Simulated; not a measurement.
The system is NaCN.

```
CELL_PARAMETERS angstrom
-1.84283 2.80521 2.41487
1.84283 -2.80521 2.41487
1.84283 2.80521 -2.41487
ATOMIC_POSITIONS crystal
Na 0.01142 0.01142 0.00000
N 0.37245 0.87245 0.50000
C 0.61613 0.11613 0.50000
```

The cell comes from a database or a generator and needn't be the stable form of this composition.

- Program: an electronic-structure code
- Task: relaxation of cell and atoms
- Functional: PBE
- Dispersion: D3(BJ)
- Potentials or basis: built-in PAW
- Cutoff: 420 eV (not typed: the program's choice for these potentials)
- k mesh: 9 × 9 × 9
- Occupations: fermi-dirac, width 0.05 eV
- Spin: no spin polarisation

At the start: volume 16.64 Å³/atom.

Question: Where does the relaxation end?

Answer: It ends after 10 steps and the volume is 15.88 Å³/atom (-4.6 %); space group Imm2 (No. 44, to 0.05 Å).

The path:
| step | energy change (eV) | largest force (eV/Å) | volume (Å³) |
| --- | --- | --- | --- |
| 1 | 0.0000 | 0.2374 | 49.93 |
| 2 | -0.0068 | 0.0320 | 49.16 |
| 3 | -0.0105 | 0.0161 | 48.06 |
| 4 | -0.0108 | 0.0081 | 48.01 |
| 5 | -0.0109 | 0.0010 | 47.98 |
| 6 | -0.0110 | 0.0010 | 47.91 |
| 7 | -0.0080 | 0.0010 | 47.91 |
| 8 | -0.0088 | 0.0039 | 47.54 |
| 9 | -0.0087 | 0.0000 | 47.64 |
| 10 | -0.0082 | 0.0002 | 47.64 |

Final structure:
```
Na N C
1.0
    -1.78905    2.74414    2.42575
     1.78905   -2.74414    2.42575
     1.78905    2.74414   -2.42575
Na N C
1 1 1
Direct
  0.01502 0.01502 0.00000
  0.37145 0.87145 0.50000
  0.61353 0.11353 0.50000
```

Caveat: the plane-wave basis is chosen anew once the cell has moved, so the energies of steps on either side of that aren't comparable.

The PBE+D3(BJ) cell relaxation behind this (3 atoms in its input) needed 21 s of wall time on 2 threads of Intel Xeon 6975P-C (Granite Rapids), with a peak memory of 0.45 GiB. The command was `dft run input.yaml --threads 2 --pin off --max-ram 5632MiB --backend cpu --events-out ev --progress --plain --runs-dir out`. The host was shared with other jobs. The program was a development build.
